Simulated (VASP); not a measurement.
# NbH2 (Fm-3m) in VASP: a series of runs

Runs on NbH2. Level: PBE. Tasks: single point.

Everything below comes from runs of VASP 6.6.1. Logs are shortened: lines on timing, memory, paths and dates and some standing lists are left out, and cuts for length are marked.

## 1. Starting point

Symmetry: Fm-3m, No. 225, cubic system. The conventional cell has a = 4.563 Å, b = 4.563 Å, c = 4.563 Å, α = 90.00°, β = 90.00°, γ = 90.00°. Around Nb (site symmetry m-3m) lie 8 H at 1.98 Å. H (site symmetry -43m) has 4 Nb at 1.98 Å as nearest neighbours.

## 2. Single point, PBE

Contents of INCAR:

```
SYSTEM = NbH2
PREC     = Accurate       ! precision mode
ENCUT    = 450            ! plane-wave cutoff, eV
EDIFF    = 1E-6           ! SCF threshold, eV
ISMEAR   = 1              ! smearing method
SIGMA    = 0.4            ! smearing width, eV
LREAL    = .FALSE.        ! projectors in reciprocal space
LASPH    = .TRUE.         ! aspherical terms in the spheres
NELM     = 100            ! most SCF steps
ALGO     = Normal         ! electronic algorithm
ISIF     = 2              ! what is computed and relaxed
LWAVE    = .FALSE.        ! write WAVECAR
LCHARG   = .FALSE.        ! write CHGCAR
GGA      = PE             ! functional
ADDGRID  = .FALSE.
```

Contents of KPOINTS:

```
Automatic mesh
0
G
  11 11 11
  0 0 0
```

Contents of POSCAR:

```
NbH2
1.0
    0.0000000000      2.2815000000      2.2815000000
    2.2815000000      0.0000000000      2.2815000000
    2.2815000000      2.2815000000      0.0000000000
Nb H
1 2
Direct
    0.0000000000      0.0000000000      0.0000000000
    0.7500000000      0.7500000000      0.7500000000
    0.2500000000      0.2500000000      0.2500000000
```

Potentials or basis: VASP PAW PBE potentials, release 64 (Nb_sv, H).

The run is started by

```sh
$ cat potpaw_PBE.64/Nb_sv/POTCAR potpaw_PBE.64/H/POTCAR > POTCAR
$ mpirun -np 1 vasp_std > vasp.out
```

OUTCAR:

```text
SYSTEM = NbH2
   PREC = Accurate
   ENCUT = 450
   EDIFF = 1E-6
   ISMEAR = 1
   LREAL = .FALSE.
   LASPH = .TRUE.
   NELM = 100
   ISIF = 2
   GGA = PE

 Found     56 irreducible k-points:

 Following reciprocal coordinates:
            Coordinates               Weight
  0.000000  0.000000  0.000000      1.000000
  0.090909  0.000000  0.000000      8.000000
  0.181818  0.000000  0.000000      8.000000
  0.272727  0.000000  0.000000      8.000000
  0.363636  0.000000  0.000000      8.000000
  0.454545  0.000000  0.000000      8.000000
   k-points           NKPTS =     56   k-points in BZ     NKDIM =     56   number of bands    NBANDS=     11
   number of dos      NEDOS =    301   number of ions     NIONS =      3
   total plane-waves  NPLWV =  13824
   dimension x,y,z NGX =    24 NGY =   24 NGZ =   24
   dimension x,y,z NGXF=    48 NGYF=   48 NGZF=   48
   ions per type =               1   2
   NGX,Y,Z   is equivalent  to a cutoff of  12.37, 12.37, 12.37 a.u.
   NGXF,Y,Z  is equivalent  to a cutoff of  24.73, 24.73, 24.73 a.u.
 SYSTEM =  NbH2
   PREC   = accura    normal or accurate (medium, high low for compatibility)
   ISTART =      0    job   : 0-new  1-cont  2-samecut
   ICHARG =      2    charge: 1-file 2-atom 10-const
   ISPIN  =      1    spin polarized calculation?
   LNONCOLLINEAR =      F non collinear calculations
   LSORBIT =      F    spin-orbit coupling
   LASPH  =      T    aspherical Exc in radial PAW
   ENCUT  =  450.0 eV  33.07 Ry    5.75 a.u.   5.58  5.58  5.58*2*pi/ulx,y,z
   NELM   =    100;   NELMIN=  2; NELMDL= -5     # of ELM steps
   EDIFF  = 0.1E-05   stopping-criterion for ELM
   LREAL  =      F    real-space projection
[... 7 lines left out ...]
   TEBEG  =    0.0;   TEEND  =   0.0 temperature during run
   PSTRESS=    0.0 pullay stress
   NELECT =      15.0000    total number of electrons
   NUPDOWN=      -1.0000    fix difference up-down
   EMIN   =  10.00;   EMAX   =-10.00  energy-range for DOS
   EFERMI =   0.00;   METHOD = LEGACY
   ISMEAR =     1;   SIGMA  =   0.40  broadening in eV -4-tet -1-fermi 0-gaus
   EFERMI_NEDOS =   21; number of points for ismear=-14 and -15
   IALGO  =     38    algorithm
   IMIX   =      4    mixing-type and parameters
     AMIX     =   0.40;   BMIX     =  1.00
     AMIX_MAG =   1.60;   BMIX_MAG =  1.00
  volume/ion in A,a.u.               =       7.92        53.43
  Fermi-wavevector in a.u.,A,eV,Ry     =   1.404564  2.654241 26.841563  1.972799
  Thomas-Fermi vector in A             =   2.527113
   LORBIT       =      0    0 simple, 1 ext, 2 COOP (PROOUT), +10 PAW based schemes
   GGA     = PE    functional components
   LHFCALC =     F    Hartree Fock is set to
   AEXX    =    0.0000 exact exchange contribution
   IVDW    =     0    specifies the selected vdW correction
   LEPSILON=     F    determine dielectric tensor
   LRPA    =     F    only Hartree local field effects (RPA)
 non-spin polarized calculation
 Methfessel and Paxton  Order N= 1 SIGMA  =   0.40
  energy-cutoff  :      450.00
  volume of cell :       23.75
 maximum number of plane-waves:       532
   NGX = 11   NGY = 11   NGZ = 11

 number of electron      15.0000000 magnetization

 Free energy of the ion-electron system (eV)
  ---------------------------------------------------
  ext. energy  EPLUGINS =         0.00000000
  ---------------------------------------------------
  free energy    TOTEN  =       -17.72062340 eV

  energy without entropy =      -17.72763087  energy(sigma->0) =      -17.72295922

 E-fermi :   9.9868     XC(G=0): -12.0208

 val. band max:        9.9465026060   @ k =  -0.3636   0.2727   0.0909
 cond. band min:      10.0230745134   @ k =  -0.2727   0.2727   0.0909
 fundamental gap:      0.0765719074
 Fermi energy:         9.9867543954

 k-point     1 :       0.0000    0.0000    0.0000
  band No.  band energies     occupation
      1     -45.4695      2.00000
      2     -21.2400      2.00000
      3     -21.2400      2.00000
      4     -21.2400      2.00000
      5      -0.7339      2.00000
      6       8.6277      2.00002
      7       8.6277      2.00002
      8       8.6277      2.00002
      9       8.7363      2.00009
     10      11.2228     -0.00011
     11      11.2228     -0.00011

 k-point     2 :       0.0909    0.0000    0.0000
  band No.  band energies     occupation
      1     -45.4628      2.00000
      2     -21.2966      2.00000
      3     -21.2468      2.00000
      4     -21.2468      2.00000
      5      -0.5104      2.00000
      6       6.9490      2.00000
      7       8.7398      2.00010
      8       8.7398      2.00010
      9      10.6879     -0.03261
     10      11.1324     -0.00039
     11      11.1324     -0.00039

 k-point     3 :       0.1818    0.0000    0.0000
  band No.  band energies     occupation
      1     -45.4449      2.00000
      2     -21.4459      2.00000
      3     -21.2652      2.00000
      4     -21.2652      2.00000
      5       0.0956      2.00000
      6       5.6031      2.00000
      7       8.9740      2.00201
      8       8.9740      2.00201
      9      11.0273     -0.00146
     10      11.0273     -0.00146
     11      12.7723     -0.00000

 k-point     4 :       0.2727    0.0000    0.0000
  band No.  band energies     occupation
      1     -45.4214      2.00000
      2     -21.6363      2.00000
      3     -21.2891      2.00000
      4     -21.2891      2.00000
      5       0.8651      2.00000
      6       4.7743      2.00000
      7       9.0506      2.00459
      8       9.0506      2.00459
      9      11.2844     -0.00004
     10      11.2844     -0.00004
     11      14.4265     -0.00000

 k-point     5 :       0.3636    0.0000    0.0000
  band No.  band energies     occupation
      1     -45.3997      2.00000
      2     -21.8062      2.00000
      3     -21.3109      2.00000
      4     -21.3109      2.00000
      5       1.4067      2.00000
      6       4.6285      2.00000
      7       8.9168      2.00102
      8       8.9168      2.00102
      9      11.9314     -0.00000
     10      11.9314     -0.00000
     11      14.9869     -0.00000

 k-point     6 :       0.4545    0.0000    0.0000
  band No.  band energies     occupation
      1     -45.3867      2.00000
      2     -21.9052      2.00000
      3     -21.3238      2.00000
      4     -21.3238      2.00000
      5       1.5592      2.00000
      6       4.9100      2.00000
      7       8.7909      2.00020
      8       8.7909      2.00020
      9      12.5011     -0.00000
     10      12.5011     -0.00000
     11      15.0332     -0.00000

 [... further k-points ...]

------------------------ aborting loop because EDIFF is reached ----------------------------------------

  FORCE on cell =-STRESS in cart. coord.  units (eV):
  Direction    XX          YY          ZZ          XY          YZ          ZX
  --------------------------------------------------------------------------------------
  -------------------------------------------------------------------------------------
  Total       -0.1826614     -0.1826614     -0.1826614      0.0000000      0.0000000      0.0000000
  in kB      -12.3215663    -12.3215663    -12.3215663      0.0000000      0.0000000      0.0000000
  external PRESSURE =     -12.3215663 kB  Pullay stress =       0.0000000 kB

 VOLUME and BASIS-vectors are now :
 -----------------------------------------------------------------------------
  energy-cutoff  :      450.00
  volume of cell :       23.75
      direct lattice vectors                 reciprocal lattice vectors
     0.000000000  2.281500000  2.281500000    -0.219154065  0.219154065  0.219154065
     2.281500000  0.000000000  2.281500000     0.219154065 -0.219154065  0.219154065
     2.281500000  2.281500000  0.000000000     0.219154065  0.219154065 -0.219154065

 POSITION                                       TOTAL-FORCE (eV/Angst)
 -----------------------------------------------------------------------------------
      0.00000      0.00000      0.00000         0.000000      0.000000     -0.000000
      3.42225      3.42225      3.42225         0.000000      0.000000     -0.000000
      1.14075      1.14075      1.14075        -0.000000     -0.000000      0.000000
 -----------------------------------------------------------------------------------
    total drift:                               -0.000000      0.000000      0.000000

  FREE ENERGIE OF THE ION-ELECTRON SYSTEM (eV)
  ---------------------------------------------------
  free  energy   TOTEN  =       -17.7206233958 eV

  energy  without entropy=      -17.7276308726  energy(sigma->0) =      -17.72295922
```

OSZICAR:

```text
N       E                     dE             d eps       ncg     rms          rms(c)
DAV:   1     0.107338169762E+03    0.10734E+03   -0.77063E+03  1248   0.120E+03
DAV:   2    -0.134094679817E+02   -0.12075E+03   -0.11562E+03  1394   0.417E+02
DAV:   3    -0.188171170238E+02   -0.54076E+01   -0.50422E+01  1928   0.735E+01
DAV:   4    -0.191384642571E+02   -0.32135E+00   -0.31770E+00  1769   0.158E+01
DAV:   5    -0.191465332376E+02   -0.80690E-02   -0.80475E-02  1884   0.235E+00    0.936E+00
DAV:   6    -0.178704720467E+02    0.12761E+01   -0.24774E+00  1979   0.173E+01    0.290E+00
DAV:   7    -0.177234895968E+02    0.14698E+00   -0.55224E-01  1989   0.707E+00    0.824E-01
DAV:   8    -0.177206922480E+02    0.27973E-02   -0.31067E-02  1813   0.244E+00    0.269E-01
DAV:   9    -0.177206578791E+02    0.34369E-04   -0.33658E-03  2123   0.640E-01    0.760E-02
DAV:  10    -0.177206249367E+02    0.32942E-04   -0.26701E-04  1500   0.184E-01    0.153E-02
DAV:  11    -0.177206253969E+02   -0.46023E-06   -0.17966E-05  1952   0.433E-02    0.530E-03
DAV:  12    -0.177206235168E+02    0.18801E-05   -0.51708E-06  1888   0.293E-02    0.253E-03
DAV:  13    -0.177206233958E+02    0.12099E-06   -0.11718E-07   922   0.436E-03
   1 F= -.17720623E+02 E0= -.17722959E+02  d E =0.700748E-02
```

It took 12 s on 1 thread of Intel Xeon Platinum 8259CL at 2.50GHz (Skylake/Cascade Lake), shared host; peak memory 0.14 GiB.

These settings aren't checked as converged: the numbers below hold their error.

What came out:

* Free energy: -17.7206 eV
* Pressure: -1.2 GPa
* Band gap on the k mesh: none (metal or under the smearing width)

## 3. Single point, PBE

INCAR is that of step 2.

KPOINTS is that of step 2.

Contents of POSCAR:

```
NbH2
1.0
    0.0000000000      2.2815000000      2.2815000000
    2.2815000000      0.0000000000      2.2815000000
    2.2815000000      2.2815000000      0.0000000000
Nb H
1 2
Direct
    0.0024570000     -0.0038000000      0.0209360000
    0.7672060000      0.7617910000      0.7088750000
    0.2412590000      0.2701910000      0.2390720000
```

Potentials or basis: VASP PAW PBE potentials, release 64 (Nb_sv, H).

The run is started by

```sh
$ cat potpaw_PBE.64/Nb_sv/POTCAR potpaw_PBE.64/H/POTCAR > POTCAR
$ mpirun -np 1 vasp_std > vasp.out
```

It took 100 s on 1 thread of Intel Xeon Platinum 8259CL at 2.50GHz (Skylake/Cascade Lake), shared host; peak memory 0.27 GiB.

The run converged, but some of its settings lie outside the range that counts as converged, so its numbers aren't taken as properties of the crystal.

Results:

* Free energy: -17.6216 eV
* Pressure: 0.3 GPa
* Largest force: 1.358 eV/Å
* Band gap on the k mesh: none (metal or under the smearing width)

## 4. Single point, PBE

INCAR: that of step 3 with these lines changed.

```diff
@@ -5,3 +5,3 @@
 ISMEAR   = 1              ! smearing method
-SIGMA    = 0.4            ! smearing width, eV
+SIGMA    = 0.2            ! smearing width, eV
 LREAL    = .FALSE.        ! projectors in reciprocal space
```

KPOINTS is that of step 3.

Contents of POSCAR:

```
NbH2
1.0
    0.0000000000      2.2815000000      2.2815000000
    2.2815000000      0.0000000000      2.2815000000
    2.2815000000      2.2815000000      0.0000000000
Nb H
1 2
Direct
    0.0000000000      0.0000000000      0.0000000000
    0.7500000000      0.7500000000      0.7500000000
    0.2500000000      0.2500000000      0.2500000000
```

The run is started by

```sh
$ cat potpaw_PBE.64/Nb_sv/POTCAR potpaw_PBE.64/H/POTCAR > POTCAR
$ mpirun -np 1 vasp_std > vasp.out
```

Wall time 10 s (1 thread of Intel Xeon Platinum 8259CL at 2.50GHz (Skylake/Cascade Lake), shared host); peak memory 0.14 GiB.

These settings aren't checked as converged: the numbers below hold their error.

What came out:

* Free energy: -17.7233 eV
* Pressure: -1.2 GPa
* Band gap on the k mesh: none (metal or under the smearing width)

## 5. Single point, PBE

INCAR is that of step 4.

KPOINTS is that of step 4.

Contents of POSCAR:

```
NbH2
1.0
    0.0000000000      2.2815000000      2.2815000000
    2.2815000000      0.0000000000      2.2815000000
    2.2815000000      2.2815000000      0.0000000000
Nb H
1 2
Direct
    0.0024570000     -0.0038000000      0.0209360000
    0.7672060000      0.7617910000      0.7088750000
    0.2412590000      0.2701910000      0.2390720000
```

The run is started by

```sh
$ cat potpaw_PBE.64/Nb_sv/POTCAR potpaw_PBE.64/H/POTCAR > POTCAR
$ mpirun -np 1 vasp_std > vasp.out
```

Run time: 95 s. Hardware: 1 thread of Intel Xeon Platinum 8259CL at 2.50GHz (Skylake/Cascade Lake), shared host; peak memory 0.27 GiB.

These settings aren't checked as converged: the numbers below hold their error.

What came out:

```
Free energy            : -17.6239 eV
Pressure               : 0.3 GPa
Largest force          : 1.366 eV/Å
Band gap on the k mesh : none (metal or under the smearing width)
```

## 6. The reference run

An earlier run on the cell as given: functional PBE; potentials or basis VASP PAW PBE potentials, release 64 (Nb_sv, H); cutoff 520 eV; k mesh 10 × 10 × 10; occupations fermi-dirac, width 0.05 eV; no spin polarisation.

- Pressure: -0.9 GPa
- Band gap on the k mesh: none (metal or under the smearing width)
